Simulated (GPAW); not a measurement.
# CuO: single point with LDA+U

Crystal: CuO.

```xyz
4
Lattice="1.9910 -2.1536 0.0000 1.9910 2.1536 0.0000 0.0000 0.0000 5.1559" Properties=species:S:1:pos:R:3 pbc="T T T"
Cu    0.9955   -1.0768    0.0000
Cu    0.9955    1.0768    2.5780
O     1.9910    0.0000    1.2890
O     1.9910    0.0000    3.8669
```

Measurements of this composition are mostly on another form, of space group No. 15.

| Quantity | Value |
| --- | --- |
| Program | GPAW 26.7.0 |
| Task | single point |
| Functional | LDA |
| Potentials or basis | the program's PAW data sets (release 1.2.1) made for this functional |
| Cutoff | 800 eV |
| Basis | pw |
| k mesh | 9 × 9 × 5 |
| Occupations | fermi-dirac, width 0.05 eV |
| Spin | no spin polarisation |
| Hubbard terms | Cu d U = 1 eV |

* Pressure: -10.9 GPa
* Band gap on the k mesh: none (metal or under the smearing width)

Stress tensor (GPa, compression positive):
```
 -8.91   0.00   0.00
  0.00 -10.77   0.00
  0.00   0.00 -13.06
```

Levels at points of the mesh, in eV from the Fermi level:
```tsv
k point	band 15	band 16	band 17	band 18	band 19	band 20
(0.00, 0.00, 0.00)	-2.38	-2.04	0.61	0.80	1.47	6.18
```

It took 2.4 min on 1 thread of Arm Neoverse V2, on a shared host, peak memory 0.36 GiB.

Caveat: with this Cu data set, volumes or pressures lay over 1.5 % or 2 GPa off other programs in two to four cells of ten; the run has no spin polarisation; U without spin polarisation on a metal has little footing.
